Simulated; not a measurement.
CaZn$_{2}$Sb$_{2}$ (P-3m1) under several functionals

**Experimental background.**

From “Properties of single crystalline AZn2Sb2 (A=Ca,Eu,Yb)”, 2012, arxiv:1202.4004, for a bulk crystal of CaZn2Sb2 at 173 K: lattice constant a 4.4344 ± 0.0004 Å; lattice constant c 7.449 ± 0.001 Å.

Plane-wave DFT with scalar-relativistic PAW potentials. The same structure was relaxed (cell and atoms, symmetry kept) in separate runs at each level. No spin polarisation.

| level | cutoff (eV) | k mesh | V (Å³/atom) | a (Å) | c (Å) | gap (eV) | B0 (GPa) |
| --- | --- | --- | --- | --- | --- | --- | --- |
| LDA | 420 | 12×12×6 | 23.784 | 4.358 | 7.230 | 0.00 | – |
| PBEsol | 420 | 12×12×6 | 24.746 | 4.411 | 7.343 | 0.00 | – |
| PBE | 420 | 9×9×6 | 26.112 | 4.491 | 7.474 | 0.00 | – |

**Question.** Where does r2SCAN (500 eV, k mesh 12×12×6) fall?

**Answer.** V (Å³/atom) 25.490, a (Å) 4.441, c (Å) 7.463, gap (eV) 0.13, B0 (GPa) 50. Its volume is between those of PBEsol and PBE. The usual order of volumes, LDA < PBEsol < PBE, holds here (23.784, 24.746, 26.112 Å³/atom). As a rule LDA overbinds; PBEsol, built on the gradient expansion of slowly varying densities, lies between LDA and PBE; PBE's stronger gradient term for exchange weakens bonds. r2SCAN lies 2.4 % under PBE in volume. Each gap belongs to its own cell, so it mixes the functional's effect with that of the volume; gaps are the least found on the k mesh or on a band path.

For PBE: Against the measured lattice constant a of CaZn2Sb2, 4.4344 Å (173 K; “Properties of single crystalline AZn2Sb2 (A=Ca,Eu,Yb)”, 2012, arxiv:1202.4004), the calculated 4.491 Å is off by +1.3 %. A measured lattice constant c of CaZn2Sb2 is 7.449 Å (173 K; “Properties of single crystalline AZn2Sb2 (A=Ca,Eu,Yb)”, 2012, arxiv:1202.4004); the calculated 7.474 Å misses it by +0.3 %. The calculations are for 0 K without zero-point motion.

Spin-orbit coupling is left out, which matters for the bands of heavy elements.

Wall-clock times with 5 atoms in the input, where recorded: PBEsol cell relaxation, 77 s on 2 threads; PBE cell relaxation, 82 s on one thread; LDA cell relaxation, 82 s on 2 threads; r2SCAN fixed-volume relaxation (3 runs), 2.1 to 2.2 min each on 2 threads; r2SCAN cell relaxation, 2.5 min on 2 threads. They ran on various AMD EPYC, Arm Neoverse and Intel Xeon processors (where recorded). This isn't a like-for-like benchmark. Some hosts were shared, so the times are rough. The program was a development build.
